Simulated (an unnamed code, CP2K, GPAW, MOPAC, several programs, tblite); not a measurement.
BiF3 (Fm-3m) from semi-empirical methods to plane-wave DFT

BiF3 (from a published structure), relaxed with r2SCAN+rVV10 in the unnamed code, was computed with several methods. Space group Fm-3m (No. 225), cubic; conventional cell a = 5.686 Å, 11.49 Å³ an atom. Bi is surrounded by 14 F at 2.46–2.84 Å; F is surrounded by 8 F at 2.46 Å and 6 Bi at 2.84 Å; F is surrounded by 4 Bi at 2.46 Å and 4 F at 2.46 Å. Spin-unpolarised calculation; the starting structure is a published one, and the numbers are computed.

```cif
data_structure
_symmetry_space_group_name_H-M 'P 1'
_symmetry_Int_Tables_number 1
_cell_length_a 4.0206
_cell_length_b 4.0206
_cell_length_c 4.0206
_cell_angle_alpha 60.000
_cell_angle_beta 60.000
_cell_angle_gamma 60.000
_cell_volume 45.96
loop_
_atom_site_label
_atom_site_type_symbol
_atom_site_fract_x
_atom_site_fract_y
_atom_site_fract_z
_atom_site_occupancy
Bi1 Bi 0.00000 0.00000 0.00000 1
F1 F 0.50000 0.50000 0.50000 1
F2 F 0.25000 0.25000 0.25000 1
F3 F 0.75000 0.75000 0.75000 1
```

Gaps and times are for a single point on this cell; volume and bulk modulus come from each method's own relaxation or energy curve at fixed shape. Times are rough, from shared hosts (Arm Neoverse V1), and each method has its own mesh and cell size. PM6 (MOPAC), PM7 (MOPAC), GFN1-xTB (tblite), GFN2-xTB (tblite) treat a cluster of cells at its zone centre, which samples few k points: where these miss a band edge, the gap comes out too large for that reason alone. Gaps from k meshes are read at a limited set of points (mesh, symmetry points, PBE's band edges), so each method's own least gap may be somewhat smaller. xTB and the PM methods were fitted mostly to molecules, and can miss a solid's gap by electronvolts. Minimal bases can be far off for gaps. GLLB-SC's gap includes the derivative discontinuity. d marks a direct gap, i an indirect one (no mark: not told apart), a dash a value that wasn't computed or didn't pass its checks.

```
                              method              kind  gap (eV)  own volume (Å³/atom)  bulk modulus (GPa)  atoms computed  processor time
light PBE (260 eV and a coarse mesh)  light plane-wave    4.35 i                     –                   –               4          0.87 s
                                 PBE         semilocal    4.25 i                     –                   –               4           2.3 s
                   GFN1-xTB (tblite)     tight binding      2.68                 10.71                 164             128               –
              PBE/single zeta (GPAW)       small basis    3.22 i                     –                   –               4               –
                              r2SCAN         semilocal    4.89 i                     –                   –               4           5.5 s
                         PM6 (MOPAC)    semi-empirical      6.74                     –                   –             128               –
                   GFN2-xTB (tblite)     tight binding      4.05                 12.28                 120             128               –
                         PM7 (MOPAC)    semi-empirical      6.17                     –                   –             128               –
                      PBE/SZV (CP2K)       small basis    2.95 i                     –                   –               4               –
                      GLLB-SC (GPAW)   model potential      7.84                     –                   –               4               –
                     PBE/DZVP (CP2K)       small basis    4.01 i                 12.29                 126               4               –
```

Against r2SCAN (4.89 eV) and with closed or daggered gaps left aside, the nearest gap at the points sampled is that of light PBE (260 eV and a coarse mesh) (-0.54 eV) and the farthest that of GLLB-SC (GPAW) (+2.95 eV). r2SCAN is only a yardstick of convenience: semilocal gaps usually lie below measured ones, which GLLB-SC and hybrids aim to mend.

Spin-orbit coupling is left out; in compounds of Pb, Bi, Tl or Hg it can lower a gap by up to about 1 eV, split its edges or invert the bands.
